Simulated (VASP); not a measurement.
Set up this calculation in VASP 6.6.1, as the native input.

```yaml
Task: single point
Functional: PBE
Potentials_or_basis: VASP PAW PBE potentials, release 64 (Mg, Al, B)
Cutoff: 520 eV
k_mesh: 8 × 8 × 3
Occupations: gaussian, width 0.1 eV
Spin: no spin polarisation
Dipole_correction: no
Further_INCAR_settings: ALGO = Normal; EDIFF = 1e-06; NBANDS = 18
```

The structure of MgAlB4 lies in POSCAR:

```
MgAlB4
1.0
    3.0273221100      0.0000000000      0.0000000000
   -1.5136610500      2.6217378500      0.0000000000
    0.0000000000      0.0000000000      6.7219420000
Mg Al B
1 1 4
Direct
    0.0000000000      0.0000000000      0.5000000000
    0.0000000000      0.0000000000      0.0000000000
    0.6666666698      0.3333333308      0.2336920000
    0.3333333269      0.6666666692      0.7663080000
    0.3333333269      0.6666666692      0.2336920000
    0.6666666698      0.3333333308      0.7663080000
```

The cell comes from a database or a generator and needn't be the stable form of this composition.

The input as run:

INCAR

```
PREC = Accurate
ENCUT = 520
EDIFF = 1E-6
ISMEAR = 0
SIGMA = 0.1
LREAL = F
LASPH = T
NELM = 80
ALGO = Normal
ISIF = 2
LWAVE = F
LCHARG = T
GGA = PE
LELF = T
LVHAR = T
NBANDS = 18
```

KPOINTS

```
regular mesh
0
Gamma
  8 8 3
```

Potentials or basis: VASP PAW PBE potentials, release 64 (Mg, Al, B).

Launch:

```bash
$ cat potpaw_PBE.64/Mg/POTCAR potpaw_PBE.64/Al/POTCAR potpaw_PBE.64/B/POTCAR > POTCAR
$ mpirun -np 1 vasp_std > vasp.out
```

It gave:

```
Pressure               : 2.1 GPa
Largest force          : 0.021 eV/Å
Band gap on the k mesh : none (metal or under the smearing width)
```

Run time: 9.1 s on 1 thread of Intel(R) Xeon(R) 6975P-C (Granite Rapids) (shared host), peak memory 0.18 GiB.
